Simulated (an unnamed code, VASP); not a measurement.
# Two plane-wave programs on BaO

File INCAR:

```
ALGO = Normal
EDIFF = 1E-6
ENCUT = 520
GGA = PE
ISIF = 2
ISMEAR = 0
LASPH = True
LCHARG = False
LREAL = False
LWAVE = False
NBANDS = 24
NELM = 80
PREC = Accurate
SIGMA = 0.05
```

KPOINTS

```
k-points
0
Gamma
  9 9 4
```

File POSCAR:

```
BaO
1.0
    3.8127358890      0.0000000000      0.0000000000
   -1.9063679445      3.3019261378      0.0000000000
    0.0000000000      0.0000000000      6.6432553984
Ba O
2 2
Direct
    0.3333333333      0.6666666667      0.2500000000
    0.6666666667      0.3333333333      0.7500000000
    0.0000000000      0.0000000000      0.5000000000
    0.0000000000      0.0000000000      0.0000000000
```

Input for the unnamed code:

```yaml
crystal:
  lattice:
    - [3.812735889, 0.0, 0.0]
    - [-1.9063679445, 3.3019261378, 0.0]
    - [0.0, 0.0, 6.6432553984]
  atoms:
    - { symbol: Ba, position: [0.3333333333, 0.6666666667, 0.25] }
    - { symbol: Ba, position: [0.6666666667, 0.3333333333, 0.75] }
    - { symbol: O, position: [0.0, 0.0, 0.5] }
    - { symbol: O, position: [0.0, 0.0, 0.0] }
basis:
  ecutwfc: 520.0
kpoints:
  mp_grid: { grid: [9, 9, 4] }
hamiltonian:
  xc: pbe
scf:
  occupations: { method: gaussian, width: 0.05 }
output:
  forces: true
  stress: true
  eigenvalues: true
  write_density: true
  write_potential: true
  elf: true
  volumetric_format: npy
```

The cell comes from a database or a generator and needn't be the stable form of this composition.

Alike in both runs: task single point; functional PBE; k mesh 9 × 9 × 4; occupations gaussian, width 0.05 eV; no spin polarisation.

|  | VASP | unnamed code |
| --- | --- | --- |
| version | VASP 6.6.1 | unnamed code |
| potentials or method | VASP PAW PBE potentials, release 64 (Ba_sv, O) | scalar-relativistic, plane waves, PAW |
| plane-wave cutoff (eV) | 520 | 520 |
| valence electrons in the cell | 32 | 32 |

|  | VASP | unnamed code | unnamed code less VASP |
| --- | --- | --- | --- |
| gap on the k mesh at the Fermi level (eV) | 2.42 | 2.56 | +0.136 |
| least direct gap on the mesh (eV) | 2.50 | 2.61 | +0.109 |
| pressure (GPa) | 1.7 | 0.0 | -1.70 |
| largest component of the traceless stress (GPa) | 0.08 | 0.02 | -0.058 |

The functional is the same, so the differences come from potentials, cutoffs and numerics.

Caveats: spin-orbit coupling is left out, which moves the levels of the heavy elements; an odd mesh through Γ misses points on the zone boundary, where band edges often lie. PBE gaps usually lie below the measured ones, often by a third to a half.
